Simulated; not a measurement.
# DyCu (Pm-3m): equation of state

How stiff is DyCu in PBE, and what volume does it want? The cell is scaled to several volumes.

All numbers are computed with an electronic-structure code; they aren't measurements. Logs are shortened: lines on timing, memory, paths and dates and some standing lists are left out, and cuts for length are marked.

## (1) The crystal as given

The structure is cubic, space group Pm-3m (No. 221). The conventional cell has a = 3.460 Å, b = 3.460 Å, c = 3.460 Å, α = 90.00°, β = 90.00°, γ = 90.00°. Dy (site symmetry m-3m) is surrounded by 8 Cu at 3.00 Å. Cu (site symmetry m-3m) is surrounded by 8 Dy at 3.00 Å.

## (2) Single point, PBE, collinear spin, ferromagnetic start, 19.47 Å³/atom (volume scaled by 0.94)

The input, input.yaml:

```yaml
crystal:
  lattice:
    - [3.3893679362, 0.0, 0.0]
    - [0.0, 3.3893679362, 0.0]
    - [0.0, 0.0, 3.3893679362]
  atoms:
    - { symbol: Dy, position: [0.5, 0.5, 0.5], spin: 5.0 }
    - { symbol: Cu, position: [0.0, 0.0, 0.0], spin: 0.6 }
hamiltonian:
  xc: pbe
  pseudopotentials: { kind: paw }
magnetization:
  spin_polarized: true
kpoints:
  mp_grid: { grid: [8, 8, 8] }
scf:
  occupations: { method: fermi_dirac, width: 0.05 }
output:
  forces: true
  stress: true
  eigenvalues: true
```

Potentials or basis: built-in PAW.

Started as:

```
$ dft run input.yaml --threads 2 --pin off --max-ram 5120MiB --backend cpu --events-out ev --progress --plain --runs-dir out
```

Output:

```text
Warning: RAYON_NUM_THREADS=2 ignored (pool sized by the plan → 2); use --threads N
Engine: dft, x86_64-unknown-linux-gnu
Pseudopotentials: kind: paw
Pseudopotential: Dy, paw, valence charge 20, recommended cutoff 420 eV (normal), Dy.paw
Pseudopotential: Cu, paw, valence charge 19, recommended cutoff 420 eV (normal), Cu.paw
Functional definition: PBE
  parameter kappa = 0.804
  parameter beta = 0.06672455060314922
  exchange = pbe_x(kappa = kappa, mu = beta*pi^2/3)
  correlation = pbe_c(beta = beta)
Crystal: 2 atoms, lattice volume = 38.936 Å³
Basis set: ecut = 420 eV, 751 PW (Γ), exchange–correlation on 48×48×48 points (8 copies of the dense FFT grid, shifted against one another)
Bands: 27, of which v1, the nominal top of the filled ones, is band 20 counted from 1 (19 counted from 0)
Symmetry: 48 space group operations
Space group: Pm-3m (ITA 221), of the structure as read, at distance tolerance 3.4e-5 Å
Magnetic group: BNS 221.92 (UNI 1594), of the structure as read, at distance tolerance 3.4e-5 Å
k-points: 35 of 512
Non-local potential: Dy, projectors of the file, l = 0: 3, l = 1: 2, l = 2: 2, l = 3: 3
Non-local potential: Cu, projectors of the file, l = 0: 3, l = 1: 2, l = 2: 3, l = 3: 1
PAW form: soft (Blöchl's): semilocal exchange-correlation on the pseudo side does not see the compensation charge
PAW one-centre angular grid: Dy, 590 points (default); XC on 64 Gauss nodes
PAW one-centre angular grid: Cu, 590 points (default); XC on 64 Gauss nodes
Initial density: superposition of atomic densities (chi_scale 0.1, normalization cell)
Starting moments: Σ|m| = 5.6 μB on 2 of 2 sites
Initial wavefunctions: pseudopotential atomic-orbital guess
Functional: x = pbe(κ = 0.804, μ = 0.2195149727645171), c = pbe(β = 0.06672455060314922)
SCF iter   1: F=—  HF=-17232.726829 eV  |F-HF|=—  |Δ(HF+E_count)|=         —  Δρ=1.47e-1 (↑1.44e-1 ↓1.47e-1)  dr2=2.37e1  dr2_m=6.26e-2  M=4.964 μB ∫|m|=4.965 μB  β_m=0.30  ethr=3.10e-3  ⟨swp⟩=4.7  Hψ=8066  notcnv=0
Mixer restart at iter 1: flushing history
preconditioner: auto → Kerker (q_TF=auto, 2.729 Å⁻¹)  [metal: Δε(μ)=0.011 eV  Ē_g=8.913 eV  σ=0.050 eV  W_gap=0.05  n_scr=18 (ndim 8)  ℏωp=32.0 eV  f_vac=0.000  D(μ)=14.15/eV (n_scr^D=364)]
spin=Collinear: Kerker preconditioning applied to the charge; magnetization (m = ρ↑ − ρ↓) channel mixes plain (no charge-response kernel on spin).
SCF iter   2: F=—  HF=-17232.661125 eV  |F-HF|=—  |Δ(HF+E_count)|=   6.57e-2  Δρ=5.93e-2 (↑4.97e-2 ↓5.93e-2)  dr2=2.32e0  dr2_m=7.47e-2  M=4.857 μB ∫|m|=4.900 μB  β_m=0.26  ethr=3.10e-3  ⟨swp⟩=3.1  Hψ=5598  notcnv=0
SCF iter   3: F=—  HF=-17231.129475 eV  |F-HF|=—  |Δ(HF+E_count)|=    1.53e0  Δρ=2.30e-2 (↑1.22e-2 ↓2.30e-2)  dr2=2.51e-1  dr2_m=5.57e-2  M=4.831 μB ∫|m|=4.880 μB  β_m=0.45  ethr=3.10e-3  ⟨swp⟩=2.5  Hψ=4281  notcnv=0
SCF iter   4: F=—  HF=-17230.694909 eV  |F-HF|=—  |Δ(HF+E_count)|=   4.35e-1  Δρ=1.89e-2 (↑1.21e-2 ↓1.89e-2)  dr2=2.58e-1  dr2_m=1.78e-2  M=4.802 μB ∫|m|=4.828 μB  β_m=0.66  ethr=6.43e-4  ⟨swp⟩=2.8  Hψ=4399  notcnv=0  defer=1
SCF iter   5: F=—  HF=-17230.467250 eV  |F-HF|=—  |Δ(HF+E_count)|=         —  Δρ=8.32e-3 (↑8.32e-3 ↓5.55e-3)  dr2=4.55e-2  dr2_m=1.46e-3  M=4.791 μB ∫|m|=4.798 μB  β_m=0.66  ethr=6.43e-4  ⟨swp⟩=2.9  Hψ=3599  notcnv=0  defer=1
Mixer restart at iter 5: flushing history
SCF iter   6: F=—  HF=-17230.488166 eV  |F-HF|=—  |Δ(HF+E_count)|=   2.09e-2  Δρ=4.22e-3 (↑2.65e-3 ↓4.22e-3)  dr2=1.24e-2  dr2_m=3.70e-4  M=4.797 μB ∫|m|=4.806 μB  β_m=0.56  ethr=1.17e-4  ⟨swp⟩=2.5  Hψ=4339  notcnv=0  defer=7
SCF iter   7: F=—  HF=-17230.463512 eV  |F-HF|=—  |Δ(HF+E_count)|=   2.47e-2  Δρ=3.25e-3 (↑3.25e-3 ↓2.72e-3)  dr2=1.17e-2  dr2_m=1.37e-4  M=4.796 μB ∫|m|=4.804 μB  β_m=0.63  ethr=3.18e-5  ⟨swp⟩=2.0  Hψ=3760  notcnv=0  defer=5
SCF iter   8: F=—  HF=-17230.465248 eV  |F-HF|=—  |Δ(HF+E_count)|=   1.74e-3  Δρ=1.22e-3 (↑1.22e-3 ↓1.22e-3)  dr2=1.76e-3  dr2_m=3.82e-6  M=4.796 μB ∫|m|=4.804 μB  β_m=0.51  ethr=3.00e-5  ⟨swp⟩=2.3  Hψ=3609  notcnv=0  defer=7
SCF iter   9: F=—  HF=-17230.462542 eV  |F-HF|=—  |Δ(HF+E_count)|=         —  Δρ=1.85e-2 (↑6.40e-4 ↓1.85e-2)  dr2=2.50e-2  dr2_m=3.10e-2  M=4.814 μB ∫|m|=4.826 μB  β_m=0.51  ethr=4.52e-6  ⟨swp⟩=2.3  Hψ=3724  notcnv=0  defer=7
Mixer restart at iter 9: flushing history
[... 52 lines left out ...]
SCF iter  26: F=—  HF=-17230.885276 eV  |F-HF|=—  |Δ(HF+E_count)|=   1.42e-6  Δρ=2.52e-5 (↑1.58e-5 ↓2.52e-5)  dr2=3.74e-7  dr2_m=2.73e-8  M=4.788 μB ∫|m|=4.796 μB  β_m=0.63  ethr=2.34e-9  ⟨swp⟩=2.1  Hψ=6004  notcnv=0  defer=14
SCF iter  27: F=—  HF=-17230.885277 eV  |F-HF|=—  |Δ(HF+E_count)|=   7.51e-7  Δρ=1.20e-5 (↑9.22e-6 ↓1.20e-5)  dr2=8.38e-8  dr2_m=5.32e-9  M=4.788 μB ∫|m|=4.796 μB  β_m=0.58  ethr=9.58e-10  ⟨swp⟩=2.0  Hψ=5767  notcnv=0  defer=14
SCF iter  28: F=—  HF=-17230.885277 eV  |F-HF|=—  |Δ(HF+E_count)|=   1.96e-7  Δρ=1.08e-5 (↑3.49e-6 ↓1.08e-5)  dr2=3.29e-8  dr2_m=9.38e-9  M=4.788 μB ∫|m|=4.796 μB  β_m=0.79  ethr=2.15e-10  ⟨swp⟩=2.0  Hψ=5590  notcnv=0  defer=14
SCF iter  29: F=—  HF=-17230.885277 eV  |F-HF|=—  |Δ(HF+E_count)|=   4.68e-8  Δρ=6.23e-6 (↑1.92e-6 ↓6.23e-6)  dr2=1.31e-8  dr2_m=2.72e-9  M=4.788 μB ∫|m|=4.796 μB  β_m=0.90  ethr=8.43e-11  ⟨swp⟩=2.0  Hψ=5614  notcnv=0  defer=14
SCF iter  30: F=-17230.885277 eV  HF=-17230.885277 eV  |F-HF|=1.87e-8  |Δ(HF+E_count)|=   1.01e-7  Δρ=6.88e-6 (↑4.88e-6 ↓6.88e-6)  dr2=2.86e-8  dr2_m=1.99e-9  M=4.788 μB ∫|m|=4.796 μB  ethr=3.37e-11  ⟨swp⟩=3.8  Hψ=14240  notcnv=0
SCF 2 converged in 30 iterations: F = -17230.885277 eV  dr2 = 2.86e-8
Symmetry: 6 space group operations
k-points: 90 of 512
Initial density: read from a saved state, or passed on in memory by an earlier SCF of this step, an earlier step, the calling program or the single point that the run made first
Starting moments: Σ|m| = 5.6 μB on 2 of 2 sites; this step starts from the density that it was given
Initial wavefunctions: those read from a saved state, or passed on in memory by an earlier step or the calling program
iter 1 solved again at ethr=7.34e-11 eV; its pass at ethr=2.56e-6 eV (dr2=2.86e-8 eV) is discarded
SCF iter   1: F=—  HF=-17230.885277 eV  |F-HF|=—  |Δ(HF+E_count)|=         —  Δρ=6.88e-6 (↑4.89e-6 ↓6.88e-6)  dr2=2.86e-8  dr2_m=1.99e-9  M=4.788 μB ∫|m|=4.796 μB  ethr=7.34e-11  ⟨swp⟩=1.0  Hψ=23674  notcnv=0
preconditioner: auto → Kerker (q_TF=auto, 2.729 Å⁻¹)  [metal: Δε(μ)=0.014 eV  Ē_g=9.617 eV  σ=0.050 eV  W_gap=0.07  n_scr=18 (ndim 8)  ℏωp=32.0 eV  f_vac=0.000  D(μ)=5.92/eV (n_scr^D=92)]
spin=Collinear: Kerker preconditioning applied to the charge; magnetization (m = ρ↑ − ρ↓) channel mixes plain (no charge-response kernel on spin).
SCF iter   2: F=—  HF=-17230.885010 eV  |F-HF|=—  |Δ(HF+E_count)|=   2.67e-4  Δρ=1.68e-4 (↑1.03e-4 ↓1.68e-4)  dr2=1.28e-5  dr2_m=1.52e-6  M=4.789 μB ∫|m|=4.797 μB  ethr=2.56e-6  ⟨swp⟩=1.6  Hψ=20546  notcnv=0
SCF iter   3: F=—  HF=-17230.885109 eV  |F-HF|=—  |Δ(HF+E_count)|=   9.93e-5  Δρ=9.83e-5 (↑6.39e-5 ↓9.83e-5)  dr2=6.78e-6  dr2_m=3.96e-7  M=4.789 μB ∫|m|=4.797 μB  ethr=1.00e-7  ⟨swp⟩=1.6  Hψ=11110  notcnv=0
SCF iter   4: F=—  HF=-17230.885277 eV  |F-HF|=—  |Δ(HF+E_count)|=   1.68e-4  Δρ=2.42e-5 (↑1.46e-5 ↓2.42e-5)  dr2=3.83e-7  dr2_m=2.94e-8  M=4.788 μB ∫|m|=4.796 μB  ethr=3.15e-8  ⟨swp⟩=1.0  Hψ=10442  notcnv=0
SCF iter   5: F=-17230.885277 eV  HF=-17230.885277 eV  |F-HF|=1.31e-8  |Δ(HF+E_count)|=   3.52e-8  Δρ=6.54e-6 (↑6.28e-7 ↓6.54e-6)  dr2=1.44e-8  dr2_m=3.81e-9  M=4.788 μB ∫|m|=4.796 μB  ethr=2.56e-10  ⟨swp⟩=1.5  Hψ=10869  notcnv=0
an SCF along what the orbitals of the run's state read of its open shells (or to have them read: on a GPU, or by another smearing), with 42 of the crystal's symmetry operations given up (90 k-points in place of 35), reached no lower state that the run goes on to. This is no proof of a minimum
SCF converged after 30 iterations
Magnetization: 4.7882 μB (21.8941 up, 17.1059 down)
Absolute magnetization: 4.7975 μB (∫|ρ↑−ρ↓|, with the PAW one-centre terms)
Spin contamination: 0.0411 ħ² per cell (⟨S²⟩ above its minimum at these occupations)
Per-site moments (μB) at R_I (Å): [(4.682279715709815, 1.2108024784026743), (0.011982577740639133, 1.2108024784026743)]
Free energy (F): -17230.885277 eV
Harris-Foulkes:  -17230.885277 eV  (|F-HF|=1.87e-8)
Internal energy: -17230.835318 eV  (E = F + TS)
E sigma→0 (E₀):  -17230.860297 eV
Entropy (-TS):   -0.049959 eV (-24.980 meV/atom)
Fermi energy:    15.336341 eV
--- Per-component energies (eV) ---
  E_band       = -334.656363
  E_kinetic    = 670.683461
  E_local      = -7617.360762  (includes V_loc(G=0)·N_el)
  E_nonlocal   = 1160.655178
  E_hartree    = 3280.798216
  E_xc         = -274.224200
  E_vxc        = -328.036095  (∫ρ·V_xc dr)
  E_paw        = -8570.107133  (= ΣΔE_a)
  E_vpaw       = -782.175682  (= ΣTr[D̂ρ^β])
  E_aug_tail   = 0.000319  (compensation charges beyond the density's cutoff)
  E_ewald      = -5881.280398
  E_smearing   = -0.049959  (= −TS)
  E_closure    = -0.000000  (closes the sum)
  Σ components = -17230.885277   (vs F -17230.885277, Δ=0.00e0)
--- Forces (eV/Å), atoms counted from 1 ---
  atom   1  Dy     0.00000000     0.00000000     0.00000000
  atom   2  Cu    -0.00000000    -0.00000000    -0.00000000
  max |Σ_I F_I| component: 2.31e-29 eV/Å
--- Stress (GPa, compression-positive) ---
        7.002555      -0.005891      -0.005891
       -0.005891       7.002555      -0.005891
       -0.005891      -0.005891       7.002555
  P = ⅓ Tr σ = 7.0026 GPa (70.026 kbar)
--- Band table (eV; the first three rows and the last of 130) ---
  k-point 0 ↑: bands = ["-97.5398", "-54.9050", "-54.9050", "-54.8972", "-31.5225", "-7.1734", "-7.1213", "-7.1213", "8.4922", "11.5507", "11.5507", "11.9192", "11.9192", "11.9348", "11.9714", "12.3901", "12.3901", "12.3929", "12.5433", "12.5433", "12.7491", "16.0556", "16.0556", "21.2409", "21.2438", "21.2438", "22.1348"]
  k-point 1 ↑: bands = ["-97.5398", "-54.9052", "-54.9050", "-54.8973", "-31.5173", "-7.2408", "-7.1418", "-7.1134", "8.7868", "11.5731", "11.6405", "11.9024", "11.9031", "11.9129", "11.9930", "12.3435", "12.4078", "12.4303", "12.5637", "12.5782", "12.7691", "16.0378", "16.0777", "19.9764", "19.9802", "21.2422", "21.4010"]
  k-point 2 ↑: bands = ["-97.5398", "-54.9055", "-54.9050", "-54.8974", "-31.5047", "-7.4596", "-7.1276", "-7.0945", "9.5996", "11.6183", "11.8211", "11.8475", "11.8573", "11.9133", "12.0655", "12.2713", "12.4519", "12.5041", "12.6190", "12.6264", "12.8222", "15.6732", "15.9894", "18.6574", "18.6618", "20.8950", "21.2412"]
  k-point 64 ↓: bands = ["-97.5436", "-54.9089", "-54.9089", "-54.9050", "-29.3489", "-6.1578", "-6.1246", "-6.1246", "12.2261", "12.2261", "12.2281", "12.7119", "12.7119", "13.8262", "13.8327", "13.8327", "15.0769", "15.3080", "15.3080", "15.5689", "16.2206", "16.2206", "16.4209", "18.1958", "23.4294", "23.4588", "23.4588"]
```

Run time: 81 s. Hardware: 2 threads of Intel Xeon at 2.70GHz, shared host; peak memory 0.82 GiB.

Results:

- Free energy: -17230.8853 eV
- Pressure: 7.0 GPa
- Band gap on the k mesh: none (metal or under the smearing width)
- Net moment: 4.79 μB per cell
- Absolute moment: 4.80 μB per cell
- Site moments: Dy +4.68; Cu +0.01 μB

Caveat: the magnetic or orbital state may not be the lowest; spin-orbit coupling is left out, which moves the levels of the heavy elements; without U or exact exchange the f levels are misplaced, which can close gaps and shift moments and volumes.

## (3) Single point, PBE, collinear spin, ferromagnetic start, 19.88 Å³/atom (volume scaled by 0.96)

input.yaml: that of step 2 with these lines changed.

```diff
@@ -2,5 +2,5 @@
   lattice:
-    - [3.3893679362, 0.0, 0.0]
-    - [0.0, 3.3893679362, 0.0]
-    - [0.0, 0.0, 3.3893679362]
+    - [3.4132375109, 0.0, 0.0]
+    - [0.0, 3.4132375109, 0.0]
+    - [0.0, 0.0, 3.4132375109]
   atoms:
```

Potentials or basis: built-in PAW.

Started as:

```
$ dft run input.yaml --threads 2 --pin off --max-ram 5120MiB --backend cpu --events-out ev --progress --plain --runs-dir out
```

Wall time 2.3 min (2 threads of Intel Xeon at 2.70GHz, shared host); peak memory 1.1 GiB.

The run converged. Its results:

| Item | Value |
| --- | --- |
| Free energy | -17230.9170 eV |
| Pressure | 5.3 GPa |
| Band gap on the k mesh | none (metal or under the smearing width) |
| Net moment | 4.79 μB per cell |
| Absolute moment | 4.80 μB per cell |
| Site moments | Dy +4.68; Cu +0.01 μB |

Caveat: the magnetic or orbital state may not be the lowest; spin-orbit coupling is left out, which moves the levels of the heavy elements; without U or exact exchange the f levels are misplaced, which can close gaps and shift moments and volumes.

## (4) Single point, PBE, collinear spin, ferromagnetic start, 20.30 Å³/atom (volume scaled by 0.98)

input.yaml: that of step 3 with these lines changed.

```diff
@@ -2,5 +2,5 @@
   lattice:
-    - [3.4132375109, 0.0, 0.0]
-    - [0.0, 3.4132375109, 0.0]
-    - [0.0, 0.0, 3.4132375109]
+    - [3.4367778238, 0.0, 0.0]
+    - [0.0, 3.4367778238, 0.0]
+    - [0.0, 0.0, 3.4367778238]
   atoms:
```

Started as:

```
$ dft run input.yaml --threads 2 --pin off --max-ram 5120MiB --backend cpu --events-out ev --progress --plain --runs-dir out
```

It took 2.4 min on 2 threads of Intel Xeon at 2.70GHz, shared host; peak memory 1.1 GiB.

It converged, with:

- Free energy: -17230.9402 eV
- Pressure: 3.7 GPa
- Band gap on the k mesh: none (metal or under the smearing width)
- Net moment: 4.78 μB per cell
- Absolute moment: 4.79 μB per cell
- Site moments: Dy +4.68; Cu +0.01 μB

Caveat: the magnetic or orbital state may not be the lowest; spin-orbit coupling is left out, which moves the levels of the heavy elements; without U or exact exchange the f levels are misplaced, which can close gaps and shift moments and volumes.

## (5) Single point, PBE, collinear spin, ferromagnetic start, 20.71 Å³/atom

input.yaml: that of step 4 with these lines changed.

```diff
@@ -2,5 +2,5 @@
   lattice:
-    - [3.4367778238, 0.0, 0.0]
-    - [0.0, 3.4367778238, 0.0]
-    - [0.0, 0.0, 3.4367778238]
+    - [3.46, 0.0, 0.0]
+    - [0.0, 3.46, 0.0]
+    - [0.0, 0.0, 3.46]
   atoms:
```

Started as:

```
$ dft run input.yaml --threads 2 --pin off --max-ram 5120MiB --backend cpu --events-out ev --progress --plain --runs-dir out
```

Run time: 2.5 min. Hardware: 2 threads of Intel Xeon at 2.70GHz, shared host; peak memory 1.2 GiB.

It converged, with:

```yaml
Free_energy: -17230.9559 eV
Pressure: 2.3 GPa
Band_gap_on_the_k_mesh: none (metal or under the smearing width)
Net_moment: 4.78 μB per cell
Absolute_moment: 4.79 μB per cell
Site_moments: Dy +4.67; Cu +0.01 μB
```

Caveat: the magnetic or orbital state may not be the lowest; spin-orbit coupling is left out, which moves the levels of the heavy elements; without U or exact exchange the f levels are misplaced, which can close gaps and shift moments and volumes.

## (6) Single point, PBE, collinear spin, ferromagnetic start, 21.13 Å³/atom (volume scaled by 1.02)

input.yaml: that of step 5 with these lines changed.

```diff
@@ -2,5 +2,5 @@
   lattice:
-    - [3.46, 0.0, 0.0]
-    - [0.0, 3.46, 0.0]
-    - [0.0, 0.0, 3.46]
+    - [3.4829145751, 0.0, 0.0]
+    - [0.0, 3.4829145751, 0.0]
+    - [0.0, 0.0, 3.4829145751]
   atoms:
```

Potentials or basis: built-in PAW.

Started as:

```
$ dft run input.yaml --threads 2 --pin off --max-ram 5120MiB --backend cpu --events-out ev --progress --plain --runs-dir out
```

It took 2.3 min on 2 threads of Intel Xeon at 2.70GHz, shared host; peak memory 1.2 GiB.

It converged, with:

* Free energy: -17230.9647 eV
* Pressure: 1.1 GPa
* Band gap on the k mesh: none (metal or under the smearing width)
* Net moment: 4.78 μB per cell
* Absolute moment: 4.79 μB per cell
* Site moments: Dy +4.67; Cu +0.01 μB

Caveat: the magnetic or orbital state may not be the lowest; spin-orbit coupling is left out, which moves the levels of the heavy elements; without U or exact exchange the f levels are misplaced, which can close gaps and shift moments and volumes.

## (7) Single point, PBE, collinear spin, ferromagnetic start, 21.54 Å³/atom (volume scaled by 1.04)

input.yaml: that of step 6 with these lines changed.

```diff
@@ -2,5 +2,5 @@
   lattice:
-    - [3.4829145751, 0.0, 0.0]
-    - [0.0, 3.4829145751, 0.0]
-    - [0.0, 0.0, 3.4829145751]
+    - [3.5055315372, 0.0, 0.0]
+    - [0.0, 3.5055315372, 0.0]
+    - [0.0, 0.0, 3.5055315372]
   atoms:
```

Started as:

```
$ dft run input.yaml --threads 2 --pin off --max-ram 5120MiB --backend cpu --events-out ev --progress --plain --runs-dir out
```

Run time: 3.4 min. Hardware: 2 threads of Intel Xeon at 2.70GHz, shared host; peak memory 1.8 GiB.

The run converged. Its results:

| Property | Result |
| --- | --- |
| Free energy | -17230.9674 eV |
| Pressure | 0.0 GPa |
| Band gap on the k mesh | none (metal or under the smearing width) |
| Net moment | 4.78 μB per cell |
| Absolute moment | 4.79 μB per cell |
| Site moments | Dy +4.66; Cu +0.01 μB |

Caveat: the magnetic or orbital state may not be the lowest; spin-orbit coupling is left out, which moves the levels of the heavy elements; without U or exact exchange the f levels are misplaced, which can close gaps and shift moments and volumes.

## (8) Single point, PBE, collinear spin, ferromagnetic start, 21.95 Å³/atom (volume scaled by 1.06)

input.yaml: that of step 7 with these lines changed.

```diff
@@ -2,5 +2,5 @@
   lattice:
-    - [3.5055315372, 0.0, 0.0]
-    - [0.0, 3.5055315372, 0.0]
-    - [0.0, 0.0, 3.5055315372]
+    - [3.5278603656, 0.0, 0.0]
+    - [0.0, 3.5278603656, 0.0]
+    - [0.0, 0.0, 3.5278603656]
   atoms:
```

Started as:

```
$ dft run input.yaml --threads 2 --pin off --max-ram 5120MiB --backend cpu --events-out ev --progress --plain --runs-dir out
```

It took 3.9 min on 2 threads of Intel Xeon at 2.70GHz, shared host; peak memory 1.8 GiB.

Results (log left out):

```
Free energy            : -17230.9646 eV
Pressure               : -1.0 GPa
Band gap on the k mesh : none (metal or under the smearing width)
Net moment             : 4.77 μB per cell
Absolute moment        : 4.78 μB per cell
Site moments           : Dy +4.66; Cu +0.01 μB
```

Caveat: the magnetic or orbital state may not be the lowest; spin-orbit coupling is left out, which moves the levels of the heavy elements; without U or exact exchange the f levels are misplaced, which can close gaps and shift moments and volumes.

## (9) Equation of state, PBE, collinear spin, ferromagnetic start

Potentials or basis: built-in PAW.

No new run: the results of the series are fitted here.

What came out:

```yaml
Equilibrium_volume: 21.53 Å³/atom
Bulk_modulus: 56 GPa
Pressure_derivative_of_the_bulk_modulus: 4.5
```

Energy against volume, from the lowest point:
```
volume (Å³/atom)  energy (meV/atom)
          19.468              41.07
          19.882              25.23
          20.297              13.60
          20.711               5.78
          21.125               1.36
          21.539               0.00
          21.954               1.41
```

Caveat: spin-orbit coupling is left out, which moves the levels of the heavy elements; without U or exact exchange the f levels are misplaced, which can close gaps and shift moments and volumes. Zero-point motion and thermal expansion aren't in these numbers.
